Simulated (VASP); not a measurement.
# Core levels, initial state: threshold far too loose

Each of these inputs has this fault, where another one for the same material works. The last column compares the two results.

| Material | Functional | What happens |
|---|---|---|
| ZnS, F-43m (no. 216) | PBE | core level below the reference off by up to 0.135 eV |
| TiAl, slab | LDA | core level below the reference off by up to 0.063 eV |
| Ta, slab | PBEsol | core level below the reference off by up to 0.118 eV |
| HgSe, F-43m (no. 216) | PBEsol | core level below the reference off by up to 0.074 eV |
| MgO, Fm-3m (no. 225) | LDA | core level below the reference off by up to 0.048 eV |
| NiO, Fm-3m (no. 225) | PBEsol | core level below the reference off by up to 0.087 eV |
| PbTe, Fm-3m (no. 225) | PBE | core level below the reference off by up to 0.211 eV |
| C, Fd-3m (no. 227) | LDA | little changes: core level below the reference within 0.02 eV |

The input for ZnS that works:

INCAR:
```
GGA = PE
PREC = Accurate
ENCUT = 450
EDIFF = 1E-7
LREAL = False
LASPH = True
ALGO = Normal
NELM = 120
LWAVE = False
LCHARG = False
ISMEAR = 0
SIGMA = 0.02
ICORELEVEL = 1
KPAR = 2
```

KPOINTS:
```
Automatic mesh
0
Gamma
  7 7 7
  0 0 0
```

POSCAR:
```
ZnS
1.0
    0.0000000000      2.7020000000      2.7020000000
    2.7020000000      0.0000000000      2.7020000000
    2.7020000000      2.7020000000      0.0000000000
Zn S
1 1
Direct
    0.7500000000      0.7500000000      0.7500000000
    0.0000000000      0.0000000000      0.0000000000
```

Commands:
```
cat potpaw_PBE.64/Zn/POTCAR potpaw_PBE.64/S/POTCAR > POTCAR
mpirun -np 2 vasp_std > vasp.out
```

Changes against the working input:
```
- EDIFF = 1e-07
+ EDIFF = 0.01
```

The working inputs serve as the yardstick here. Their own meshes and cutoffs needn't be converged.

Timing: 24 timed runs behind this (inputs of 2 to 6 atoms) took 1.8 s to 68 min of wall time each (median 30 s), on 2 to 4 MPI ranks of various AMD EPYC and Intel Xeon processors. For example: LDA relaxation (3 runs, 2 to 6 atoms), 52 s to 68 min each on 2 to 4 MPI ranks; PBE relaxation (2 runs, 2 atoms), 2 to 3.1 min each on 2 MPI ranks; PBEsol relaxation (3 runs, 2 to 5 atoms), 2.3 to 62 min each on 2 to 4 MPI ranks. The times give a sense of scale, and aren't a controlled comparison. The hosts were shared, so the times are rough.
